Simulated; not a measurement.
# La3In (antiAuCu3): zero-pressure volume and bulk modulus with PBE + D3(BJ)

What volume and stiffness does PBE + D3(BJ) give for La3In (antiAuCu3)?

Program: an electronic-structure code. Level of theory: DFT PBE + D3(BJ), scalar-relativistic, plane waves, PAW. These are calculated values, not measurements.

**What was measured.**

“Interstitial anionic electrons involved superconductivity and T-linear resistivity behavior in electride La3In”, 2024, arxiv:2410.10443 reports, for a powder of La3In: lattice constant a 5.0785 ± 0.0003 Å.

The runs below are set against these values where they give the same quantity.

### Step 1. The system as given

Symmetry: Pm-3m, No. 221, cubic system. Conventional cell: a = 5.085 Å, b = 5.085 Å, c = 5.085 Å, α = 90.00°, β = 90.00°, γ = 90.00°. La (site symmetry 4/mmm) has 8 La at 3.60 Å and 4 In at 3.60 Å as nearest neighbours. In (site symmetry m-3m) is surrounded by 12 La at 3.60 Å.

Coordinates:

```cif
data_structure
_symmetry_space_group_name_H-M 'Pm-3m'
_symmetry_Int_Tables_number 221
_cell_length_a 5.0854
_cell_length_b 5.0854
_cell_length_c 5.0854
_cell_angle_alpha 90.000
_cell_angle_beta 90.000
_cell_angle_gamma 90.000
_cell_volume 131.52
loop_
_atom_site_label
_atom_site_type_symbol
_atom_site_symmetry_multiplicity
_atom_site_Wyckoff_symbol
_atom_site_fract_x
_atom_site_fract_y
_atom_site_fract_z
_atom_site_occupancy
La1 La 3 c 0.00000 0.50000 0.50000 1
In1 In 1 a 0.00000 0.00000 0.00000 1
```

At PBE, an earlier run found -0.32 GPa for this cell of 32.879 Å³/atom (6×6×6 mesh), a metal on this mesh.

### Step 2. At the given cell

input.yaml

```yaml
crystal:
  lattice:
    - [5.085402317, 0.0, 0.0]
    - [0.0, 5.085402317, 0.0]
    - [0.0, 0.0, 5.085402317]
  atoms:
    - { symbol: La, position: [0.0, 0.5, 0.5] }
    - { symbol: La, position: [0.5, 0.5, 0.0] }
    - { symbol: La, position: [0.5, 0.0, 0.5] }
    - { symbol: In, position: [0.0, 0.0, 0.0] }
basis:
  ecutwfc: 420
  ecutrho_ratio: 4
kpoints:
  mp_grid: { grid: [6, 6, 6] }
hamiltonian:
  xc: pbe
  dispersion: d3bj
scf:
  occupations: { method: gaussian, width: 0.05 }
output:
  forces: true
  stress: true
  eigenvalues: true
```

On the command line:

```bash
dft run input.yaml --threads 4 --pin off --max-ram 6144MiB --backend cpu --events-out ev --progress --plain --runs-dir out
```

The program printed, cut to the lines that bear on the results:

```text
Warning: RAYON_NUM_THREADS=4 ignored (pool sized by the plan → 4); use --threads N
[...]
Pseudopotentials: kind: paw
Pseudopotential: La, paw, valence charge 11, recommended cutoff 420 eV (normal), La.paw
Pseudopotential: In, paw, valence charge 13, recommended cutoff 420 eV (normal), In.paw
Functional definition: PBE
[...]
Crystal: 4 atoms, lattice volume = 131.515 Å³
Basis set: ecut = 420 eV, 2553 PW (Γ), exchange–correlation on 72×72×72 points (8 copies of the dense FFT grid, shifted against one another)
Bands: 28, of which v1, the nominal top of the filled ones, is band 23 counted from 1 (22 counted from 0)
Symmetry: 48 space group operations
Space group: Pm-3m (ITA 221), of the structure as read, at distance tolerance 5.1e-5 Å
k-points: 20 of 216
[...]
SCF iter   1: F=—  HF=-24351.002046 eV  |F-HF|=—  |Δ(HF+E_count)|=         —  Δρ=4.34e-3  dr2=6.38e-2  ethr=1.77e-3  ⟨swp⟩=5.5  Hψ=2606  notcnv=0
[...]
SCF iter   7: F=-24350.986663 eV  HF=-24350.986663 eV  |F-HF|=8.08e-9  |Δ(HF+E_count)|=   4.30e-8  Δρ=2.66e-6  dr2=1.81e-8  ethr=2.17e-10  ⟨swp⟩=9.2  Hψ=2741  notcnv=0
[...]
SCF converged after 7 iterations
Free energy (F): -24350.986663 eV
[...]
E sigma→0 (E₀):  -24350.982668 eV
Entropy (-TS):   -0.007991 eV (-1.998 meV/atom)
Fermi energy:    11.303000 eV
[...]
--- Forces (eV/Å), atoms counted from 1 ---
  atom   1  La     0.00000000     0.00000000     0.00000000
  atom   2  La     0.00000000    -0.00000000     0.00000000
  atom   3  La     0.00000000    -0.00000000     0.00000000
  atom   4  In    -0.00000000    -0.00000000     0.00000000
[...]
--- Stress (GPa, compression-positive) ---
       -2.404589       0.000000      -0.000000
        0.000000      -2.404589       0.000000
        0.000000       0.000000      -2.404589
  P = ⅓ Tr σ = -2.4046 GPa (-24.046 kbar)
--- Band table (eV; the first three rows and the last of 20) ---
[...]
```

Wall time 1.4 s (4 threads of Arm Neoverse V2, shared host); peak memory 0.55 GiB.

Read off: volume 32.879 Å³/atom, pressure -2.40 GPa, a metal on this mesh.

### Step 3. Stepping to 32.352 Å³/atom

Edit input.yaml of step 2 so:

```diff
@@ -2,5 +2,5 @@
   lattice:
-    - [5.085402317, 0.0, 0.0]
-    - [0.0, 5.085402317, 0.0]
-    - [0.0, 0.0, 5.085402317]
+    - [5.0580818012, 0.0, 0.0]
+    - [0.0, 5.0580818012, 0.0]
+    - [0.0, 0.0, 5.0580818012]
   atoms:
```

On the command line:

```bash
dft run input.yaml --threads 4 --pin off --max-ram 6144MiB --backend cpu --events-out ev --progress --plain --runs-dir out
```

The program printed, cut to the lines that bear on the results:

```text
Warning: RAYON_NUM_THREADS=4 ignored (pool sized by the plan → 4); use --threads N
[...]
Pseudopotentials: kind: paw
Pseudopotential: La, paw, valence charge 11, recommended cutoff 420 eV (normal), La.paw
Pseudopotential: In, paw, valence charge 13, recommended cutoff 420 eV (normal), In.paw
Functional definition: PBE
[...]
Crystal: 4 atoms, lattice volume = 129.407 Å³
Basis set: ecut = 420 eV, 2517 PW (Γ), exchange–correlation on 72×72×72 points (8 copies of the dense FFT grid, shifted against one another)
Bands: 28, of which v1, the nominal top of the filled ones, is band 23 counted from 1 (22 counted from 0)
Symmetry: 48 space group operations
Space group: Pm-3m (ITA 221), of the structure as read, at distance tolerance 5.1e-5 Å
k-points: 20 of 216
[...]
SCF iter   1: F=—  HF=-24351.030471 eV  |F-HF|=—  |Δ(HF+E_count)|=         —  Δρ=4.41e-3  dr2=6.48e-2  ethr=1.77e-3  ⟨swp⟩=5.5  Hψ=2543  notcnv=0
[...]
SCF iter   7: F=-24351.014760 eV  HF=-24351.014760 eV  |F-HF|=6.44e-9  |Δ(HF+E_count)|=   5.87e-8  Δρ=2.67e-6  dr2=1.57e-8  ethr=2.17e-10  ⟨swp⟩=9.2  Hψ=2596  notcnv=0
[...]
SCF converged after 7 iterations
Free energy (F): -24351.014760 eV
[...]
E sigma→0 (E₀):  -24351.011101 eV
Entropy (-TS):   -0.007318 eV (-1.830 meV/atom)
Fermi energy:    11.516307 eV
[...]
--- Forces (eV/Å), atoms counted from 1 ---
  atom   1  La     0.00000000     0.00000000     0.00000000
  atom   2  La     0.00000000    -0.00000000    -0.00000000
  atom   3  La    -0.00000000    -0.00000000     0.00000000
  atom   4  In    -0.00000000     0.00000000    -0.00000000
[...]
--- Stress (GPa, compression-positive) ---
       -1.855158      -0.000000       0.000000
       -0.000000      -1.855158       0.000000
        0.000000       0.000000      -1.855158
  P = ⅓ Tr σ = -1.8552 GPa (-18.552 kbar)
--- Band table (eV; the first three rows and the last of 20) ---
[...]
```

Run time: 1.4 s. Hardware: 4 threads of Arm Neoverse V2, shared host; peak memory 0.52 GiB.

Read off: volume 32.352 Å³/atom, pressure -1.86 GPa, a metal on this mesh.

### Step 4. Stepping to 30.859 Å³/atom

Edit input.yaml of step 3 so:

```diff
@@ -2,5 +2,5 @@
   lattice:
-    - [5.0580818012, 0.0, 0.0]
-    - [0.0, 5.0580818012, 0.0]
-    - [0.0, 0.0, 5.0580818012]
+    - [4.9790677662, 0.0, 0.0]
+    - [0.0, 4.9790677662, 0.0]
+    - [0.0, 0.0, 4.9790677662]
   atoms:
```

On the command line:

```bash
dft run input.yaml --threads 4 --pin off --max-ram 6144MiB --backend cpu --events-out ev --progress --plain --runs-dir out
```

The program printed, cut to the lines that bear on the results:

```text
Warning: RAYON_NUM_THREADS=4 ignored (pool sized by the plan → 4); use --threads N
[...]
Pseudopotentials: kind: paw
Pseudopotential: La, paw, valence charge 11, recommended cutoff 420 eV (normal), La.paw
Pseudopotential: In, paw, valence charge 13, recommended cutoff 420 eV (normal), In.paw
Functional definition: PBE
[...]
Crystal: 4 atoms, lattice volume = 123.437 Å³
Basis set: ecut = 420 eV, 2469 PW (Γ), exchange–correlation on 72×72×72 points (8 copies of the dense FFT grid, shifted against one another)
Bands: 28, of which v1, the nominal top of the filled ones, is band 23 counted from 1 (22 counted from 0)
Symmetry: 48 space group operations
Space group: Pm-3m (ITA 221), of the structure as read, at distance tolerance 5.0e-5 Å
k-points: 20 of 216
[...]
SCF iter   1: F=—  HF=-24351.066689 eV  |F-HF|=—  |Δ(HF+E_count)|=         —  Δρ=4.56e-3  dr2=6.53e-2  ethr=1.77e-3  ⟨swp⟩=5.3  Hψ=2669  notcnv=0
[...]
SCF iter   6: F=-24351.050447 eV  HF=-24351.050447 eV  |F-HF|=2.32e-8  |Δ(HF+E_count)|=   2.11e-7  Δρ=4.90e-6  dr2=2.62e-8  ethr=2.17e-10  ⟨swp⟩=9.4  Hψ=2952  notcnv=0
[...]
SCF converged after 6 iterations
Free energy (F): -24351.050447 eV
[...]
E sigma→0 (E₀):  -24351.047246 eV
Entropy (-TS):   -0.006402 eV (-1.601 meV/atom)
Fermi energy:    12.151219 eV
[...]
--- Forces (eV/Å), atoms counted from 1 ---
  atom   1  La     0.00000000     0.00000000     0.00000000
  atom   2  La    -0.00000000    -0.00000000    -0.00000000
  atom   3  La     0.00000000    -0.00000000     0.00000000
  atom   4  In    -0.00000000    -0.00000000     0.00000000
[...]
--- Stress (GPa, compression-positive) ---
        0.021849       0.000000       0.000000
        0.000000       0.021849       0.000000
        0.000000       0.000000       0.021849
  P = ⅓ Tr σ = 0.0218 GPa (0.218 kbar)
--- Band table (eV; the first three rows and the last of 20) ---
[...]
```

Run time: 1.3 s. Hardware: 4 threads of Arm Neoverse V2, shared host; peak memory 0.5 GiB.

Read off: volume 30.859 Å³/atom, pressure 0.02 GPa, a metal on this mesh.

### Step 5. Volume × 0.98 of the new zero

Edit input.yaml of step 4 so:

```diff
@@ -2,5 +2,5 @@
   lattice:
-    - [4.9790677662, 0.0, 0.0]
-    - [0.0, 4.9790677662, 0.0]
-    - [0.0, 0.0, 4.9790677662]
+    - [4.9456501971, 0.0, 0.0]
+    - [0.0, 4.9456501971, 0.0]
+    - [0.0, 0.0, 4.9456501971]
   atoms:
```

On the command line:

```bash
dft run input.yaml --threads 4 --pin off --max-ram 6144MiB --backend cpu --events-out ev --progress --plain --runs-dir out
```

The program printed, cut to the lines that bear on the results:

```text
Warning: RAYON_NUM_THREADS=4 ignored (pool sized by the plan → 4); use --threads N
[...]
Pseudopotentials: kind: paw
Pseudopotential: La, paw, valence charge 11, recommended cutoff 420 eV (normal), La.paw
Pseudopotential: In, paw, valence charge 13, recommended cutoff 420 eV (normal), In.paw
Functional definition: PBE
[...]
Crystal: 4 atoms, lattice volume = 120.968 Å³
Basis set: ecut = 420 eV, 2373 PW (Γ), exchange–correlation on 72×72×72 points (8 copies of the dense FFT grid, shifted against one another)
Bands: 28, of which v1, the nominal top of the filled ones, is band 23 counted from 1 (22 counted from 0)
Symmetry: 48 space group operations
Space group: Pm-3m (ITA 221), of the structure as read, at distance tolerance 4.9e-5 Å
k-points: 20 of 216
[...]
SCF iter   1: F=—  HF=-24351.058920 eV  |F-HF|=—  |Δ(HF+E_count)|=         —  Δρ=4.60e-3  dr2=6.50e-2  ethr=1.77e-3  ⟨swp⟩=5.2  Hψ=2595  notcnv=0
[...]
SCF iter   7: F=-24351.043113 eV  HF=-24351.043113 eV  |F-HF|=2.92e-9  |Δ(HF+E_count)|=   3.24e-8  Δρ=2.48e-6  dr2=1.02e-8  ethr=2.17e-10  ⟨swp⟩=8.8  Hψ=2545  notcnv=0
[...]
SCF converged after 7 iterations
Free energy (F): -24351.043113 eV
[...]
E sigma→0 (E₀):  -24351.040007 eV
Entropy (-TS):   -0.006211 eV (-1.553 meV/atom)
Fermi energy:    12.431076 eV
[...]
--- Forces (eV/Å), atoms counted from 1 ---
  atom   1  La     0.00000000     0.00000000     0.00000000
  atom   2  La     0.00000000    -0.00000000    -0.00000000
  atom   3  La     0.00000000    -0.00000000    -0.00000000
  atom   4  In    -0.00000000     0.00000000     0.00000000
[...]
--- Stress (GPa, compression-positive) ---
        0.944291      -0.000000       0.000000
       -0.000000       0.944291       0.000000
        0.000000       0.000000       0.944291
  P = ⅓ Tr σ = 0.9443 GPa (9.443 kbar)
--- Band table (eV; the first three rows and the last of 20) ---
[...]
```

It took 1.3 s on 4 threads of Arm Neoverse V2, shared host; peak memory 0.5 GiB.

This gives: volume 30.242 Å³/atom, pressure 0.94 GPa, no gap.

### Step 6. Volume × 1.02 of the new zero

Edit input.yaml of step 5 so:

```diff
@@ -2,5 +2,5 @@
   lattice:
-    - [4.9456501971, 0.0, 0.0]
-    - [0.0, 4.9456501971, 0.0]
-    - [0.0, 0.0, 4.9456501971]
+    - [5.0120426859, 0.0, 0.0]
+    - [0.0, 5.0120426859, 0.0]
+    - [0.0, 0.0, 5.0120426859]
   atoms:
```

On the command line:

```bash
dft run input.yaml --threads 4 --pin off --max-ram 6144MiB --backend cpu --events-out ev --progress --plain --runs-dir out
```

The program printed, cut to the lines that bear on the results:

```text
Warning: RAYON_NUM_THREADS=4 ignored (pool sized by the plan → 4); use --threads N
[...]
Pseudopotentials: kind: paw
Pseudopotential: La, paw, valence charge 11, recommended cutoff 420 eV (normal), La.paw
Pseudopotential: In, paw, valence charge 13, recommended cutoff 420 eV (normal), In.paw
Functional definition: PBE
[...]
Crystal: 4 atoms, lattice volume = 125.905 Å³
Basis set: ecut = 420 eV, 2517 PW (Γ), exchange–correlation on 72×72×72 points (8 copies of the dense FFT grid, shifted against one another)
Bands: 28, of which v1, the nominal top of the filled ones, is band 23 counted from 1 (22 counted from 0)
Symmetry: 48 space group operations
Space group: Pm-3m (ITA 221), of the structure as read, at distance tolerance 5.0e-5 Å
k-points: 20 of 216
[...]
SCF iter   1: F=—  HF=-24351.060877 eV  |F-HF|=—  |Δ(HF+E_count)|=         —  Δρ=4.51e-3  dr2=6.53e-2  ethr=1.77e-3  ⟨swp⟩=5.5  Hψ=2639  notcnv=0
[...]
SCF iter   6: F=-24351.044231 eV  HF=-24351.044231 eV  |F-HF|=2.47e-9  |Δ(HF+E_count)|=   6.77e-8  Δρ=9.35e-6  dr2=7.83e-8  ethr=2.17e-10  ⟨swp⟩=9.8  Hψ=3028  notcnv=0
[...]
SCF converged after 6 iterations
Free energy (F): -24351.044231 eV
[...]
E sigma→0 (E₀):  -24351.040931 eV
Entropy (-TS):   -0.006601 eV (-1.650 meV/atom)
Fermi energy:    11.882408 eV
[...]
--- Forces (eV/Å), atoms counted from 1 ---
  atom   1  La     0.00000000     0.00000000    -0.00000000
  atom   2  La     0.00000000    -0.00000000    -0.00000000
  atom   3  La     0.00000000    -0.00000000    -0.00000000
  atom   4  In    -0.00000000     0.00000000    -0.00000000
[...]
--- Stress (GPa, compression-positive) ---
       -0.813968       0.000000      -0.000000
        0.000000      -0.813968       0.000000
        0.000000       0.000000      -0.813968
  P = ⅓ Tr σ = -0.8140 GPa (-8.140 kbar)
--- Band table (eV; the first three rows and the last of 20) ---
[...]
```

It took 1.3 s on 4 threads of Arm Neoverse V2, shared host; peak memory 0.5 GiB.

Read off: volume 31.476 Å³/atom, pressure -0.81 GPa, a metal on this mesh.

### Step 7. Volume × 0.96 of the new zero

Edit input.yaml of step 6 so:

```diff
@@ -2,5 +2,5 @@
   lattice:
-    - [5.0120426859, 0.0, 0.0]
-    - [0.0, 5.0120426859, 0.0]
-    - [0.0, 0.0, 5.0120426859]
+    - [4.9117748176, 0.0, 0.0]
+    - [0.0, 4.9117748176, 0.0]
+    - [0.0, 0.0, 4.9117748176]
   atoms:
```

On the command line:

```bash
dft run input.yaml --threads 4 --pin off --max-ram 6144MiB --backend cpu --events-out ev --progress --plain --runs-dir out
```

The program printed, cut to the lines that bear on the results:

```text
Warning: RAYON_NUM_THREADS=4 ignored (pool sized by the plan → 4); use --threads N
[...]
Pseudopotentials: kind: paw
Pseudopotential: La, paw, valence charge 11, recommended cutoff 420 eV (normal), La.paw
Pseudopotential: In, paw, valence charge 13, recommended cutoff 420 eV (normal), In.paw
Functional definition: PBE
[...]
Crystal: 4 atoms, lattice volume = 118.499 Å³
Basis set: ecut = 420 eV, 2325 PW (Γ), exchange–correlation on 72×72×72 points (8 copies of the dense FFT grid, shifted against one another)
Bands: 28, of which v1, the nominal top of the filled ones, is band 23 counted from 1 (22 counted from 0)
Symmetry: 48 space group operations
Space group: Pm-3m (ITA 221), of the structure as read, at distance tolerance 4.9e-5 Å
k-points: 20 of 216
[...]
SCF iter   1: F=—  HF=-24351.037075 eV  |F-HF|=—  |Δ(HF+E_count)|=         —  Δρ=4.63e-3  dr2=6.49e-2  ethr=1.77e-3  ⟨swp⟩=5.2  Hψ=2598  notcnv=0
[...]
SCF iter   7: F=-24351.020877 eV  HF=-24351.020877 eV  |F-HF|=3.35e-9  |Δ(HF+E_count)|=   4.46e-8  Δρ=2.65e-6  dr2=1.19e-8  ethr=2.17e-10  ⟨swp⟩=8.6  Hψ=2509  notcnv=0
[...]
SCF converged after 7 iterations
Free energy (F): -24351.020877 eV
[...]
E sigma→0 (E₀):  -24351.017916 eV
Entropy (-TS):   -0.005922 eV (-1.480 meV/atom)
Fermi energy:    12.723750 eV
[...]
--- Forces (eV/Å), atoms counted from 1 ---
  atom   1  La     0.00000000     0.00000000    -0.00000000
  atom   2  La     0.00000000    -0.00000000     0.00000000
  atom   3  La     0.00000000    -0.00000000    -0.00000000
  atom   4  In    -0.00000000     0.00000000     0.00000000
[...]
--- Stress (GPa, compression-positive) ---
        1.957329       0.000000       0.000000
       -0.000000       1.957329       0.000000
       -0.000000       0.000000       1.957329
  P = ⅓ Tr σ = 1.9573 GPa (19.573 kbar)
--- Band table (eV; the first three rows and the last of 20) ---
[...]
```

Wall time 1.3 s (4 threads of Arm Neoverse V2, shared host); peak memory 0.5 GiB.

Read off: volume 29.625 Å³/atom, pressure 1.96 GPa, no gap.

### Step 8. Volume × 1.04 of the new zero

Edit input.yaml of step 7 so:

```diff
@@ -2,5 +2,5 @@
   lattice:
-    - [4.9117748176, 0.0, 0.0]
-    - [0.0, 4.9117748176, 0.0]
-    - [0.0, 0.0, 4.9117748176]
+    - [5.0445893296, 0.0, 0.0]
+    - [0.0, 5.0445893296, 0.0]
+    - [0.0, 0.0, 5.0445893296]
   atoms:
```

On the command line:

```bash
dft run input.yaml --threads 4 --pin off --max-ram 6144MiB --backend cpu --events-out ev --progress --plain --runs-dir out
```

The program printed, cut to the lines that bear on the results:

```text
Warning: RAYON_NUM_THREADS=4 ignored (pool sized by the plan → 4); use --threads N
[...]
Pseudopotentials: kind: paw
Pseudopotential: La, paw, valence charge 11, recommended cutoff 420 eV (normal), La.paw
Pseudopotential: In, paw, valence charge 13, recommended cutoff 420 eV (normal), In.paw
Functional definition: PBE
[...]
Crystal: 4 atoms, lattice volume = 128.374 Å³
Basis set: ecut = 420 eV, 2517 PW (Γ), exchange–correlation on 72×72×72 points (8 copies of the dense FFT grid, shifted against one another)
Bands: 28, of which v1, the nominal top of the filled ones, is band 23 counted from 1 (22 counted from 0)
Symmetry: 48 space group operations
Space group: Pm-3m (ITA 221), of the structure as read, at distance tolerance 5.0e-5 Å
k-points: 20 of 216
[...]
SCF iter   1: F=—  HF=-24351.042410 eV  |F-HF|=—  |Δ(HF+E_count)|=         —  Δρ=4.44e-3  dr2=6.49e-2  ethr=1.77e-3  ⟨swp⟩=5.5  Hψ=2543  notcnv=0
[...]
SCF iter   6: F=-24351.025799 eV  HF=-24351.025799 eV  |F-HF|=3.93e-8  |Δ(HF+E_count)|=   1.83e-7  Δρ=1.16e-5  dr2=1.00e-7  ethr=2.17e-10  ⟨swp⟩=7.9  Hψ=3105  notcnv=0
[...]
SCF converged after 6 iterations
Free energy (F): -24351.025799 eV
[...]
E sigma→0 (E₀):  -24351.022282 eV
Entropy (-TS):   -0.007034 eV (-1.758 meV/atom)
Fermi energy:    11.622703 eV
[...]
--- Forces (eV/Å), atoms counted from 1 ---
  atom   1  La     0.00000000    -0.00000000    -0.00000000
  atom   2  La    -0.00000000     0.00000000    -0.00000000
  atom   3  La    -0.00000000    -0.00000000     0.00000000
  atom   4  In    -0.00000000    -0.00000000     0.00000000
[...]
--- Stress (GPa, compression-positive) ---
       -1.565528      -0.000000       0.000000
        0.000000      -1.565528       0.000000
        0.000000       0.000000      -1.565528
  P = ⅓ Tr σ = -1.5655 GPa (-15.655 kbar)
--- Band table (eV; the first three rows and the last of 20) ---
[...]
```

Wall time 1.3 s (4 threads of Arm Neoverse V2, shared host); peak memory 0.51 GiB.

This gives: volume 32.094 Å³/atom, pressure -1.57 GPa, no gap.

### Step 9. Energy and pressure against volume

Energies have the smearing extrapolated to zero and count from the lowest point.

```
volume (Å³/atom)  energy (meV/atom)  pressure (GPa)
          29.625               7.33            1.96
          30.242               1.81            0.94
          30.859               0.00            0.02
          31.476               1.58           -0.81
          32.094               6.24           -1.57
```

volume (Å³/atom), energy (meV/atom) and a bar:
```
    29.62        7.3 ##############################
    30.24        1.8 #######
    30.86        0.0 
    31.48        1.6 ######
    32.09        6.2 ##########################
```

### Step 10. Outcome

```
         quantity           value
               V0  30.871 Å³/atom
               B0          44 GPa
  gap on the mesh    none (metal)
dispersion energy   -439 meV/atom
      time in all           9.1 s
```

In words: PBE + D3(BJ) puts the minimum at 30.87 Å³/atom, -6.1 % from the cell given, which stood at -0.3 GPa under PBE, with a bulk modulus of 44 GPa. A measured lattice constant a of La3In is 5.0785 Å (powder; “Interstitial anionic electrons involved superconductivity and T-linear resistivity behavior in electride La3In”, 2024, arxiv:2410.10443); the calculated 4.979 Å misses it by -2.0 %. The calculation is for 0 K without zero-point motion.
